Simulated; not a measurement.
## One structure type, several compounds

All numbers below come from DFT, r2SCAN, all-electron LAPW, scalar-relativistic.

All compounds have space group Im-3m with 1 atom in the primitive cell. V0, B0 and B0′ come from third-order Birch–Murnaghan fits to pressures at five volumes, with shape and internal coordinates held; prototypes and MP cells needn't be known phases. Spin-polarised runs start from parallel moments; other orders may lie lower.

No spin–orbit coupling, which matters for the heavy atoms here.

Sb: Sb 2a (0.000 0.000 0.000); MP-relaxed cell mp-7761; 12×12×12 mesh, smearing 0.08 eV; no spin
Li: Li 2a (0.000 0.000 0.000); MP-relaxed cell mp-135; 17×17×17 mesh, smearing 0.05 eV; no spin
Ti: Ti 2a (0.000 0.000 0.000); MP-relaxed cell mp-73; 18×18×18 mesh, smearing 0.05 eV; no spin
Fe: Fe 2a (0.000 0.000 0.000); MP-relaxed cell mp-13; 16×16×16 mesh, smearing 0.08 eV; polarised, ending at 2.6 μB
Mg: Mg 2a (0.000 0.000 0.000); MP-relaxed cell mp-110; 14×14×14 mesh, smearing 0.08 eV; no spin
Mo: Mo 2a (0.000 0.000 0.000); MP-relaxed cell mp-129; 15×15×15 mesh, smearing 0.05 eV; no spin

| compound | V0 (Å³/atom) | B0 (GPa) | B0′ | cell moment (μB) |
| --- | --- | --- | --- | --- |
| Sb | ? | ? | 4.8 | – |
| Li | 21.04 | 13 | 3.4 | – |
| Ti | 17.20 | 111 | 3.4 | – |
| Fe | 11.75 | 171 | 6.5 | 2.6 |
| Mg | 22.54 | ? | 3.9 | – |
| Mo | 15.65 | 275 | 4.2 | – |

Q: Give the missing entry: row "Mg", column "B0 (GPa)".

A: 39.

Q: What belongs in the row "Sb", column "V0 (Å³/atom)"?

A: 26.96.

Q: Give the missing entry: row "Sb", column "B0 (GPa)".

A: 64.

Run times: 30 timed runs behind this needed 2.9 to 24 s of wall time each (median 7.8 s), on one thread of Arm Neoverse V1 or Arm Neoverse V2 (where recorded). Launch command of the longest: `dft run input.yaml --threads 1 --pin off --max-ram 2048MiB --backend cpu --events-out ev --progress --plain --runs-dir out`. Some hosts were shared, and the program was a development build.
